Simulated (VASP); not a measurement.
Cs2LiYCl6: single point with r2SCAN

The system is Cs2LiYCl6.

```
Y Cl Li Cs
1.0
     0.00000    5.31407    5.31407
     5.31407    0.00000    5.31407
     5.31407    5.31407    0.00000
Y Cl Li Cs
1 6 1 2
Cartesian
  0.0000 0.0000 0.0000
  2.6619 5.3141 5.3141
  5.3141 2.6619 5.3141
  7.9662 5.3141 5.3141
  5.3141 7.9662 5.3141
  5.3141 5.3141 2.6619
  5.3141 5.3141 7.9662
  5.3141 5.3141 5.3141
  2.6570 2.6570 2.6570
  7.9711 7.9711 7.9711
```

```json
{
  "Program": "VASP 6.6.1",
  "Task": "single point",
  "Functional": "r2SCAN",
  "Potentials or basis": "VASP PAW PBE potentials, release 64 (Y_sv, Cl, Li_sv, Cs_sv)",
  "Cutoff": "520 eV",
  "k mesh": "4 × 4 × 4",
  "Occupations": "fermi-dirac, width 0.1 eV",
  "Spin": "no spin polarisation"
}
```

The largest force is 0.133 eV/Å and the band gap on the k mesh is 5.45 eV, direct. The valence electrons inside the program's atomic spheres are Y 9.36; Cl 5.20; Li 2.00; Cs 6.58.

Forces in eV/Å, atoms in the order of the input:
```
Y    0.000  0.000  0.000
Cl  -0.133  0.000  0.000
Cl   0.000 -0.133  0.000
Cl   0.133  0.000  0.000
Cl   0.000  0.133  0.000
Cl   0.000  0.000 -0.133
Cl   0.000  0.000  0.133
Li   0.000  0.000  0.000
Cs   0.000  0.000  0.000
Cs   0.000  0.000  0.000
```

Levels at points of the mesh, in eV from the valence-band top:
```
           k point  band 34  band 35  band 36  band 37  band 38  band 39  band 40  band 41
(0.00, 0.00, 0.00)    -0.23     0.00     0.00     0.00     5.45     5.45     5.45     6.37
(0.50, 0.00, 0.00)    -0.33    -0.28    -0.28    -0.27     5.63     5.69     5.69     7.47
(0.50, 0.50, 0.00)    -0.70    -0.43    -0.43    -0.02     5.56     5.94     5.94     6.88
```

Wall time 5.9 min on 1 thread of Intel(R) Xeon(R) 6975P-C (Granite Rapids) (shared host), peak memory 0.54 GiB.

Caveat: the PAW data sets were made with another functional, which shifts forces and pressure a little; spin-orbit coupling is left out, which moves the levels of the heavy elements. A k mesh can miss the band edges.
